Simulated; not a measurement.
**Ta₂O₅: field gradients at two levels of theory**

Cell: a computed structure from the Materials Project (it need not be an observed phase), atoms as given.

Space group Pmmn:1 (No. 59); a = 3.8409, b = 13.0373, c = 3.8742 Å.

```csv
site,Wyckoff,site symmetry,x,y,z
Ta,4e,m..,0.0000,0.1458,0.0227
O5,4e,m..,0.5000,0.1852,0.0021
O9,4e,m..,0.0000,0.8511,0.5076
O12,2a,mm2,0.5000,0.5000,0.9950
```

One atom of each set is listed.

First run. All values are calculated (DFT, PBE, plane waves and PAW, scalar-relativistic, 420 eV cutoff, Γ-centred 5×2×5 k-points, Fermi–Dirac smearing 0.02 eV), not measured.

```tsv
site	V_zz (10²¹ V/m²)	η
Ta	-40.7	0.10
O5	-5.44	0.49
O9	0.25	0.65
O12	-4.69	0.03
```

Second run. The same atoms and settings, except that the functional is r2SCAN and the cutoff is 500 eV.

**Question.** Given the first result, estimate the second.

**Answer.** 

```tsv
site	V_zz	η	change of V_zz
Ta	-40.1	0.12	+0.59
O5	-5.59	0.49	-0.15
O9	0.45	0.37	+0.20
O12	-4.94	0.04	-0.25
```

The largest change of V_zz is on Ta, from -40.7 to -40.1. In per cent, |V_zz| changes by -1 on Ta, +3 to +5 on O (all sites that start above 0.5). Where |V_zz| stays above 0.1, η moves most on O9, from 0.65 to 0.37.

Without spin–orbit coupling the gradients at and beside Ta can be off by some per cent, at some sites by more. With these PAW files V_zz is typically within 2 to 3 % of all-electron values, but misses above 10 % occur on Ta.
For the first run: At this cell the principal stresses reach 5 GPa in size with PBE, which can matter for small gradients.

Cost: of two timed runs behind this (inputs of 14 atoms), the shorter took 23 s of wall time and the longer 43 s, on one thread of Arm Neoverse V2. Launch command: `dft run input.yaml --threads 1 --pin off --max-ram 2560MiB --backend cpu --events-out ev --progress --plain --runs-dir out`. The hosts were shared, and the program was a development build.
